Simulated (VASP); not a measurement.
Crystal: Eu2O3.

```
Eu O
1.0
     3.78830    0.00000    0.00000
    -1.89415    3.28076    0.00000
     0.00000    0.00000    5.82084
Eu O
2 3
Direct
  0.33333 0.66667 0.24244
  0.66667 0.33333 0.75756
  0.33333 0.66667 0.65110
  0.66667 0.33333 0.34890
  0.00000 0.00000 0.00000
```

Measurements of this composition are mostly on another form, of space group No. 206.

Base run:

| Quantity | Value |
| --- | --- |
| Program | VASP 6.6.1 |
| Functional | PBE |
| Potentials or basis | VASP PAW PBE potentials, release 64 (Eu, O) |
| Cutoff | 520 eV |
| k mesh | 8 × 8 × 5 |
| Occupations | gaussian, width 0.012 eV |
| Spin | collinear spin, ferromagnetic start |
| Starting moments | [7.0, 7.0, 0.0, 0.0, 0.0] μB |

Its results: band gap on the k mesh none (metal or under the smearing width); pressure 2.0 GPa; net moment 12.00 μB per cell; site moments Eu +6.05; O -0.14, -0.19 μB; largest force 0.084 eV/Å.

Task: The run is repeated on the same cell with these changes: further incar settings from ALGO = Fast; EDIFF = 1e-06; NBANDS = 38 to ALGO = Normal; EDIFF = 1e-06; NBANDS = 38. What comes out?

Result: Band gap on the k mesh none (metal or under the smearing width); pressure 1.5 GPa; net moment 12.00 μB per cell; site moments Eu +6.05; O -0.14, -0.19 μB; largest force 0.084 eV/Å.

Caveats: spin-orbit coupling is left out, which moves the levels of the heavy elements; without U or exact exchange the f levels are misplaced, which can close gaps and shift moments and volumes.

Timing: of two timed runs behind this (PBE single point; inputs of 5 atoms), the shorter took 6.7 min of wall time and the longer 14 min, on one MPI rank of Intel Xeon 6975P-C (Granite Rapids) or Intel Xeon Platinum 8488C (Sapphire Rapids). Launch command: `mpirun -np 1 vasp_std > vasp.out`. The hosts were shared with other jobs, which can slow a run.
